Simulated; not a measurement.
# WTe$_{2}$: strain energy, fitted

WTe$_{2}$, P6_3/mmc, a = 3.500 Å, c = 13.743 Å. This isn't the usual stable structure of the compound. The program: PBE+D3(BJ), PAW, 420 eV, Γ-centred 12×12×2 mesh on 6 atoms, Gaussian smearing 0.02 eV; no spin polarisation. Series: strain along c alone, the other axes held, atoms relaxed; x is the strain in per cent. y is the free energy over the unstrained cell, V0 = 24.298 Å³/atom.

```
x (%) y (meV/atom)
 -4.5             ?
 -3.0          5.69
 -1.5          1.28
  0.0          0.00
  1.5          1.12
  3.0          4.04
  4.5          8.26
```

Task: Fit y = c2 x² + c3 x³ to the other rows, turn c2 into a modulus, and predict the missing energy.

Result: Least squares on the rows shown. y = 0.5414 x² − 0.02979 x³. In eV per unit strain² c2 is 5.414; this is C33 with relaxed ions (E = ½ C33 V0 ε²): 2 × 5.414 × 160.2 / (24.298) = 71 GPa. At x = -4.5 the fit asked for gives 13.68 meV/atom. The run gave 14.10 meV/atom, so the fit is 0.42 meV/atom too low, 3 % of the span of the series, against an rms of 0.02 meV/atom on the fitted rows. The row lies outside the fitted range. With a term in x⁴ added, a fit to the same known rows predicts 13.82 meV/atom, which recovers part of the miss; the known rows don't hold the rest.

Spin–orbit coupling is left out, which can shift energies with elements as heavy as these.

Timing: 14 of the runs behind this (inputs of 6 atoms) took 8.8 to 58 s of wall time each (median 41 s), on one thread of Arm Neoverse V2 or Intel Xeon Platinum 8375C (Ice Lake). Among them: PBE+D3(BJ) single point, 8.8 s; PBE+D3(BJ) relaxation (6 runs), 48 to 58 s each. This isn't a like-for-like benchmark. The hosts were shared, so the times are rough. The program was a development build.
